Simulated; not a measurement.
Here is a calculation.

The input input.yaml:

```yaml
crystal:
  lattice:
    - [3.544, 0.0, 0.0]
    - [0.0, 3.544, 0.0]
    - [0.0, 0.0, 8.055]
  atoms:
    - { symbol: Zr, position: [0.5, 0.0, 0.7275] }
    - { symbol: Zr, position: [0.0, 0.5, 0.2725] }
    - { symbol: S, position: [0.5, 0.0, 0.378] }
    - { symbol: S, position: [0.0, 0.5, 0.622] }
    - { symbol: Si, position: [0.5, 0.5, 0.0] }
    - { symbol: Si, position: [0.0, 0.0, 0.0] }
hamiltonian:
  xc: pbe
  pseudopotentials: { kind: paw }
kpoints:
  mp_grid: { grid: [8, 8, 4] }
scf:
  occupations: { method: gaussian, width: 0.013 }
output:
  forces: true
  stress: true
  eigenvalues: true
  write_density: true
  write_potential: true
  elf: true
  volumetric_format: npy
```

Potentials or basis: built-in PAW.

Command:

```console
$ dft run input.yaml --threads 2 --pin off --max-ram 5632MiB --backend cpu --events-out ev --progress --plain --runs-dir out
```

Estimate the pressure.

1.9 GPa.

Predict the band gap on the k mesh.

none (metal or under the smearing width).

Predict the largest force.

0.336 eV/Å.

Stress tensor (GPa, compression positive):
```
1.88 0.00 0.00
0.00 1.88 0.00
0.00 0.00 1.98
```

The PBE single point behind this (6 atoms in its input) took 2.9 s on 2 threads of Intel Xeon 6975P-C (Granite Rapids), with a peak memory of 0.5 GiB. The host was shared with other jobs. The program was a development build.
